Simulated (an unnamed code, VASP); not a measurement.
TaS2: VASP beside the unnamed code

INCAR

```
PREC = Accurate ; ENCUT = 520
EDIFF = 1E-6 ; ISMEAR = 0
SIGMA = 0.011 ; LREAL = False
LASPH = True ; NELM = 80
ALGO = Fast ; ISIF = 2
LWAVE = False ; LCHARG = False
GGA = PE
```

KPOINTS

```
Automatic mesh
0
Gamma
  9 9 3
```

POSCAR

```
TaS2
1.0
    3.3385202152      0.0000000000      0.0000000000
   -1.6692601076      2.8912433174      0.0000000000
    0.0000000000      0.0000000000     12.5510734900
Ta S
2 4
Direct
    0.0000000000      0.0000000000      0.7500000000
    0.0000000000      0.0000000000      0.2500000000
    0.3333333333      0.6666666667      0.3734672200
    0.6666666667      0.3333333333      0.8734672200
    0.6666666667      0.3333333333      0.6265327800
    0.3333333333      0.6666666667      0.1265327800
```

The input input.yaml:

```yaml
crystal:
  lattice:
    - [3.3385202152, 0.0, 0.0]
    - [-1.6692601076, 2.8912433174, 0.0]
    - [0.0, 0.0, 12.55107349]
  atoms:
    - { symbol: Ta, position: [0.0, 0.0, 0.75] }
    - { symbol: Ta, position: [0.0, 0.0, 0.25] }
    - { symbol: S, position: [0.3333333333, 0.6666666667, 0.37346722] }
    - { symbol: S, position: [0.6666666667, 0.3333333333, 0.87346722] }
    - { symbol: S, position: [0.6666666667, 0.3333333333, 0.62653278] }
    - { symbol: S, position: [0.3333333333, 0.6666666667, 0.12653278] }
hamiltonian:
  xc: pbe
  pseudopotentials: { kind: paw }
kpoints:
  mp_grid: { grid: [9, 9, 3] }
scf:
  occupations: { method: gaussian, width: 0.011 }
output:
  forces: true
  stress: true
  eigenvalues: true
  write_density: true
  write_potential: true
  elf: true
  volumetric_format: npy
```

The cell is a database's computed one.

Alike in both runs: task single point; functional PBE; k mesh 9 × 9 × 3; occupations gaussian, width 0.011 eV; no spin polarisation.

|  | VASP | unnamed code |
| --- | --- | --- |
| version | VASP 6.6.1 | unnamed code |
| potentials or method | VASP PAW PBE potentials, release 64 (Ta_pv, S) | unnamed-code PAW |
| plane-wave cutoff (eV) | 520 | 420 |
| valence electrons in the cell | 46 | 50 |

VASP gave:

- gap on the k mesh at the Fermi level (eV): none
- pressure (GPa): 1.4
- largest component of the traceless stress (GPa): 1.35
- rms of the force components (eV/Å): 0.099

**Question.** Estimate the unnamed code's values.

**Answer.** gap on the k mesh at the Fermi level (eV): none; pressure (GPa): 1.4; largest component of the traceless stress (GPa): 1.31; rms of the force components (eV/Å): 0.097.

Atom by atom the forces differ by 0.002 eV/Å (rms over components). A gap of «none» marks a metal or a gap that the smearing closes. The two sets of potentials don't hold the same shells in valence.

Caveats: this functional lacks dispersion, which binds the layers, so the pressure and a relaxed spacing across them are unreliable. Spin-orbit coupling is left out, which matters for the levels of Ta.

Run times:

|  | VASP | unnamed code |
| --- | --- | --- |
| wall time | not given | 9.1 s |
| run on | 1 core | 2 threads |
| processor | AMD EPYC 7R13 (Zen 3) | Intel Xeon at 2.5 GHz (Skylake/Cascade Lake) |
| launch command | `mpirun -np 1 vasp_std > vasp.out` | `dft run input.yaml --threads 2 --pin off --max-ram 5632MiB --backend cpu --events-out ev --progress --plain --runs-dir out` |

Each time is that of a single run on a shared host, so it is rough. A run may also have computed things that aren't shown. The unnamed code was a development build. These times show the scale of the cost.
